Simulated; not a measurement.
# SnS: the cost of one run

Computed with an electronic-structure code (DFT PBEsol, scalar-relativistic, plane waves, PAW, unless a step's input says otherwise).

4 further runs of the same task are left out: 1 that didn't finish, 3 set aside as unsound or not needed.

### 1 The structure to begin with

Symmetry: Fm-3m, No. 225, cubic system. Conventional cell: a = 5.739 Å, b = 5.739 Å, c = 5.739 Å, α = 90.00°, β = 90.00°, γ = 90.00°. Sn (site symmetry m-3m) is surrounded by 6 S at 2.87 Å. S (site symmetry m-3m) is surrounded by 6 Sn at 2.87 Å.

Structure file:

```
Sn S
1.0
     0.00000    2.86970    2.86970
     2.86970    0.00000    2.86970
     2.86970    2.86970    0.00000
Sn S
1 1
Direct
  0.50000 0.50000 0.50000
  0.00000 0.00000 0.00000
```

It is the result of an earlier relaxation at this level (volume 23.63 Å³/atom; gap on the mesh: 0.70 eV).

### 2 Relaxing at 3 GPa

At a set pressure the run lowers the enthalpy E + PV, so the energy alone may rise along the way.

Contents of input.yaml:

```yaml
crystal:
  lattice:
    - [0.0, 2.8697034059, 2.8697034059]
    - [2.8697034059, 0.0, 2.8697034059]
    - [2.8697034059, 2.8697034059, 0.0]
  atoms:
    - { symbol: Sn, position: [0.5, 0.5, 0.5] }
    - { symbol: S, position: [0.0, 0.0, 0.0] }
basis:
  ecutwfc: 420
kpoints:
  mp_grid: { grid: [8, 8, 8] }
hamiltonian:
  xc: pbesol
scf:
  occupations: { method: fixed }
output:
  forces: true
  stress: true
  eigenvalues: true
relax:
  adjacent_minimum: "off"
  f_tol: 0.001
  max_steps: 60
  cell: { stress_tol: 0.02, p_target: 3.0 }
```

Run with:

```sh
$ dft run input.yaml --threads 1 --pin off --max-ram 3072MiB --backend cpu --events-out ev --progress --plain --runs-dir out
```

Q: Estimate wall time and peak memory on 1 thread of Arm Neoverse V2, shared host.

About 5.6 s, with a peak of 0.31 GiB.
